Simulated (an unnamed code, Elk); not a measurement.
## Deforming TlI

```
Tl I
1.0
     4.19800    0.00000    0.00000
     0.00000    4.19800    0.00000
     0.00000    0.00000    4.19800
Tl I
1 1
Direct
  0.00000 0.00000 0.00000
  0.50000 0.50000 0.50000
```

Atoms are numbered in the order listed.

The cell is COD entry 9008795, as deposited and not checked against the literature; nothing was relaxed.

Spin–orbit coupling is left out, though it moves levels of the heavy atoms by tenths of an eV or more.

These are results of DFT, PBE, all-electron APW+lo, Dirac cores, scalar-relativistic bands in Elk 11.2.3 with local patches, not measurements.

Sampling and basis: a Γ-centred 6×6×6 k mesh, Fermi–Dirac smearing of 0.0272 eV, R·Kmax = 8 on the mean sphere radius, lmax = 10, no spin polarisation; the unnamed code's LAPW agrees with Elk's plain run of this crystal within 0.15 eV in the gap (where the two part, Elk's levels and gaps are left out).

x, y and z are the Cartesian axes of the cell as listed; fractional coordinates follow a strain, and an engineering shear is twice the off-diagonal strain component.

Vzz stands for the principal value of largest size of the field-gradient tensor, whatever its axis.

Spin–orbit coupling is left out, which moves gradients at and beside heavy atoms by some per cent and at worst by a factor of two.

With this change (xy engineering shear strain of +1 %), what becomes of the field gradients and gap?

Vzz in 10²¹ V/m²: Tl1 0 → 0.69 (η = 0.93), I2 0 → -0.33 (η = 0.99); gap on the k mesh 1.61 → 1.58 eV.

With this change (atom 1 (Tl) moved by (0.0231, 0.0231, 0.0231) Å), what becomes of the field gradients and gap?

Vzz in 10²¹ V/m²: Tl1 0 → -0.06 (η = 0.00), I2 0 → 0.02 (η = 0.00); gap on the k mesh 1.61 → 1.61 eV.

With this change (z strained by -4 % at fixed volume), what becomes of the field gradients and gap?

Vzz in 10²¹ V/m²: Tl1 0 → 0.88 (η = 0.00), I2 0 → -6.05 (η = 0.00); gap on the k mesh 1.61 → 1.40 eV.

Wall-clock times with 2 atoms in the input: unnamed code, 26 s, on one thread of Arm Neoverse N1 or Arm Neoverse V1 (where recorded). The times give a sense of scale. Some hosts were shared with other jobs. The unnamed code was a development build.
